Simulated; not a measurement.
# AlGaN2: a jump of Na

Theory: DFT PBE, scalar-relativistic, plane waves, PAW. (420 eV cutoff, 2×2×2 k-mesh, shifted by half a step, Gaussian smearing of 0.02 eV, no spin polarisation)

Host crystal, relaxed:

```
Al Ga N
1.0
     3.17222    0.00000    0.00000
    -1.58611    2.74722    0.00000
     0.00000    0.00000    5.14278
Al Ga N
1 1 2
Direct
  0.00000 0.00000 0.99930
  0.66667 0.33333 0.49727
  0.66667 0.33333 0.11166
  0.00000 0.00000 0.62817
```

In a supercell of 16 host sites with charge +1, interstitial Na hops to an equivalent place, moving 3.17 Å between the relaxed ends. Climbing-image nudged elastic band at fixed cell with images 0 (start) to 4 (end), the path measured over all atoms, converged to 0.05 eV/Å; the order of the saddle wasn't checked, and the small cell leaves errors of about a tenth of an eV.

Supercell rows in host cell vectors: 0 -1 1; 0 -1 -1; 2 2 0. Na was set at (0.312, 0.625, 0.292) of the host cell.

At the relaxed start Na has 1 N at 2.12 Å, 2 N at 2.13 Å, 1 Ga at 2.21 Å, 2 Ga at 2.23 Å, 2 N at 2.40 Å, 1 N at 2.42 Å.

**Question.** How high is the barrier, and where does the atom pass?

**Answer.** 2.04 eV at image 2, where Na has 1 N at 1.97 Å, 1 N at 2.13 Å, 1 Ga at 2.15 Å, 1 Al at 2.29 Å.

Cost: 1 run of about 4.4 core-minutes, on Intel Xeon Platinum 8488C (Sapphire Rapids) (shared hosts).